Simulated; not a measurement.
The cell is COD entry 9008909, as deposited and not checked against the literature; nothing was relaxed.

An input for TePd: DFT, PBE, all-electron LAPW, scalar-relativistic.

```yaml
crystal:
  lattice:
    - [4.1520982337, 0.0, 0.0]
    - [-2.0760491169, 3.5958225494, 0.0]
    - [0.0, 0.0, 5.6719]
  atoms:
    - { symbol: Te, position: [0.3333333333, 0.6666666667, 0.25] }
    - { symbol: Te, position: [0.6666666667, 0.3333333333, 0.75] }
    - { symbol: Pd, position: [0.0, 0.0, 0.0] }
    - { symbol: Pd, position: [0.0, 0.0, 0.5] }
kpoints:
  mp_grid: { grid: [11, 11, 7] }
  band_path:
    path:
      - [0.0, 0.0, 0.0]
      - [0.5, 0.0, 0.0]
      - [0.3333333333, 0.3333333333, 0.0]
      - [0.0, 0.0, 0.0]
      - [0.0, 0.0, 0.5]
      - [0.5, 0.0, 0.5]
      - [0.3333333333, 0.3333333333, 0.5]
      - [0.0, 0.0, 0.5]
      - [0.5, 0.0, 0.5]
    npoints: 8
scf:
  occupations: { method: fermi_dirac, width: 0.08 }
hamiltonian:
  xc: pbe
  pseudopotentials: { kind: all_electron, lapw: { basis_error: 0.001 } }
output:
  forces: true
  stress: true
  eigenvalues: true
  populations: true
  dos: { projected: true, de: 0.2, e_range: [-14, 8] }
```

Set-up and iterations as logged by the program (the results part is left out, to be predicted):

```
Te: projections on atomic orbitals take those of the free atom 1s2 2s2 2p6 3s2 3p6 3d10 4s2 4p6 4d10 5s2 5p4, of charge +0.00 (hamiltonian.pseudopotentials.projection_atoms)
Pd: projections on atomic orbitals take those of the free atom 1s2 2s2 2p6 3s2 3p6 3d10 4s2 4p6 4d10, of charge +0.00 (hamiltonian.pseudopotentials.projection_atoms)
LAPW: plane waves up to 8.201 Å⁻¹, error target 1.0e-3 eV per atom; small_component_spin mean_spin; Pd in spheres of 1.400 Å, 28 of its electrons in bands, Dirac shells []; Te in spheres of 1.385 Å, 24 of its electrons in bands, Dirac shells []
Engine: dft
Pseudopotentials: kind: all_electron
Pseudopotential: Te, LAPW, valence charge 24, Koelling and Harmon's equation, gaussian nucleus
Pseudopotential: Pd, LAPW, valence charge 28, Koelling and Harmon's equation, gaussian nucleus
Functional definition: PBE
  parameter kappa = 0.804
  parameter beta = 0.06672455060314922
  exchange = pbe_x(kappa = kappa, mu = beta*pi^2/3)
  correlation = pbe_c(beta = beta)
Crystal: 4 atoms, lattice volume = 84.683 Å³
Basis set: ecut = 256.2369538223952 eV, 783 PW (Γ), exchange–correlation at level 2
Bands: 63, of which v1, the nominal top of the filled ones, is band 52 counted from 1 (51 counted from 0)
Symmetry: 24 space group operations
Space group: P63/mmc (ITA 194), of the structure as read, at distance tolerance 4.4e-5 Å
k-points: 64 of 847
Non-local potential: Te, projectors of the file, none
Non-local potential: Pd, projectors of the file, none
Initial density: superposition of atomic densities (chi_scale 0.1, normalization cell, long waves kept (reshape's long-wave potential 0.00 eV rms))
Initial wavefunctions: plane waves of lowest kinetic energy (no species holds an atomic orbital)
Functional: x = pbe(κ = 0.804, μ = 0.2195149727645171), c = pbe(β = 0.06672455060314922)
iter 1 solved again at ethr=4.11e-3 eV; its pass at ethr=1.00e-1 eV (dr2=4.27e0 eV) is discarded
SCF iter   1: F=—  HF=-644386.629914 eV  |F-HF|=—  |Δ(HF+E_count)|=         —  Δρ=5.35e-2  dr2=4.27e0  ethr=4.11e-3  ⟨swp⟩=2.0  Hψ=25287  notcnv=0
iter 2 solved again at ethr=1.48e-4 eV; its pass at ethr=4.11e-3 eV (dr2=1.54e-1 eV) is discarded
SCF iter   2: F=—  HF=-644384.100061 eV  |F-HF|=—  |Δ(HF+E_count)|=    2.53e0  Δρ=1.18e-2  dr2=1.54e-1  ethr=1.48e-4  ⟨swp⟩=2.0  Hψ=20061  notcnv=0
SCF iter   3: F=—  HF=-644383.567744 eV  |F-HF|=—  |Δ(HF+E_count)|=   5.32e-1  Δρ=5.24e-3  dr2=2.82e-2  ethr=1.48e-4  ⟨swp⟩=3.0  Hψ=13375  notcnv=0  defer=1
SCF iter   4: F=—  HF=-644383.471033 eV  |F-HF|=—  |Δ(HF+E_count)|=         —  Δρ=1.55e-3  dr2=3.46e-3  ethr=2.71e-5  ⟨swp⟩=2.0  Hψ=11702  notcnv=0
the basis was enlarged: its passes take 474.3 KiB over the memory plan, 1 of 1 planned eigensolver slots
SCF iter   5: F=—  HF=-644383.466869 eV  |F-HF|=—  |Δ(HF+E_count)|=   4.16e-3  Δρ=3.16e-4  dr2=1.63e-4  ethr=3.33e-6  ⟨swp⟩=2.0  Hψ=11700  notcnv=0
SCF iter   6: F=—  HF=-644383.466775 eV  |F-HF|=—  |Δ(HF+E_count)|=   9.36e-5  Δρ=7.89e-5  dr2=7.93e-6  ethr=1.57e-7  ⟨swp⟩=2.0  Hψ=11700  notcnv=0
SCF iter   7: F=—  HF=-644383.466777 eV  |F-HF|=—  |Δ(HF+E_count)|=   2.02e-6  Δρ=1.66e-5  dr2=1.61e-7  ethr=7.63e-9  ⟨swp⟩=2.0  Hψ=11700  notcnv=0
SCF iter   8: F=-644383.466777 eV  HF=-644383.466777 eV  |F-HF|=6.29e-9  |Δ(HF+E_count)|=   1.27e-7  Δρ=3.10e-6  dr2=6.25e-9  ethr=1.55e-10  ⟨swp⟩=3.0  Hψ=12202  notcnv=0
```

Spin polarisation is left out, and whether a magnetic state lies lower isn't shown here.

(1) What pressure will this run report?

(2) Is there a band gap?

Answers

(1) 4.58 GPa (positive in compression).

(2) none: bands cross the Fermi level, a metal.

Run time: the run behind this (4 atoms in its input) took 95 s of wall time on one thread (processor not recorded). The program was a development build.
